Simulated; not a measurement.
# K2Se: the effect of target pressure

Crystal: K2Se.

```
Se K
1.0
     0.00000    3.83800    3.83800
     3.83800    0.00000    3.83800
     3.83800    3.83800    0.00000
Se K
1 2
Direct
  0.00000 0.00000 0.00000
  0.75000 0.75000 0.75000
  0.25000 0.25000 0.25000
```

Alike in all runs:

- Program: an electronic-structure code
- Task: relaxation of cell and atoms
- Functional: PBEsol
- Potentials or basis: all-electron LAPW, scalar-relativistic
- Basis error allowed: 0.002 eV/atom
- k mesh: 6 × 6 × 6
- Occupations: fermi-dirac, width 0.05 eV
- Spin: no spin polarisation

Each run relaxes the cell or the atoms first.

Task: One run gave: relaxed volume 27.29 Å³/atom; gap on the mesh 2.73 eV. Which target pressure did it use?
A. 30 GPa
B. 20 GPa
C. 10 GPa
D. 0 GPa
E. 5 GPa

Result: C.

| target pressure | relaxed volume (Å³/atom) | gap on the mesh (eV) |
| --- | --- | --- |
| 0 GPa | 36.73 | 2.11 |
| 5 GPa | 30.42 | 2.50 |
| 10 GPa | 27.29 | 2.73 |
| 20 GPa | 23.71 | 2.89 |
| 30 GPa | 21.53 | 2.67 |

Caveats: the volume moved by over 15 % (some runs).

A k mesh can miss the band edges.

Cost: 5 timed runs behind this (PBEsol cell relaxation; inputs of 3 atoms) took 9.1 to 15 s of wall time each (median 14 s), on 2 threads of Intel Xeon Platinum 8375C (Ice Lake). The hosts were shared, so the times are rough. The program was a development build.
